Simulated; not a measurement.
**In2O3: which input changes reach the field gradients?**

Cell: an entry of the Crystallography Open Database (COD), its atoms then relaxed with PBE in this cell.

Space group R-3c:H (No. 167); a = 5.4870, c = 14.5100 Å, γ = 120.00°.

```csv
site,Wyckoff,site symmetry,x,y,z
In,12c,3.,0.0000,0.0000,0.8579
O,18e,.2,0.9626,0.3333,0.0833
```

One atom of each set is listed; the run and its k-mesh use a cell of 10 atoms with edges of 5.78, 5.78, 5.78 Å.

Reference run. The numbers come from a DFT calculation (PBE, plane waves and PAW, scalar-relativistic, 420 eV cutoff, Γ-centred 4×4×4 k-points, Fermi–Dirac smearing 0.02 eV).

It gives V_zz (10²¹ V/m²) In 4.82 (η 0.00), O -4.41 (η 0.56). Each of these runs changes the input as listed (caps on SCF iterations aside):

A. basis.ecutwfc: not typed → 40.4 Ry
B. hamiltonian.xc: pbe → rpbe; kpoints.mp_grid.shift: not typed → [0.5, 0.5, 0.5]; scf.mixing.preconditioner: not typed → kerker

**Question.** How does each run end, and how far do the gradients move?

**Answer.** 

```tsv
run	In V_zz (η)	O V_zz (η)	largest change of a gradient tensor, all atoms	note
A	4.83 (0.00)	-4.41 (0.56)	0.02	converged
B	4.86 (0.00)	-4.45 (0.56)	0.06	converged; another functional
```

Run B moves them most, on O (V_zz from -4.41 to -4.45).

Run B changes hamiltonian.xc, kpoints.mp_grid.shift together, so the table can't tell their shares apart.

On the reference run: At this cell the PBE pressure is 8 GPa, so with PBE the cell would grow if it were relaxed. Without spin–orbit coupling (the program notes it for In) the gradients can shift by some per cent, and by up to a factor of two, as the program warns.

Run times: 3 timed runs behind this (inputs of 10 atoms) needed 6.8 to 17 s of wall time each, on one thread of Arm Neoverse V2. Launch command: `dft run input.yaml --threads 1 --pin off --max-ram 3072MiB --backend cpu --events-out ev --progress --plain --runs-dir out`. The hosts were shared, so the times are rough. The program was a development build.
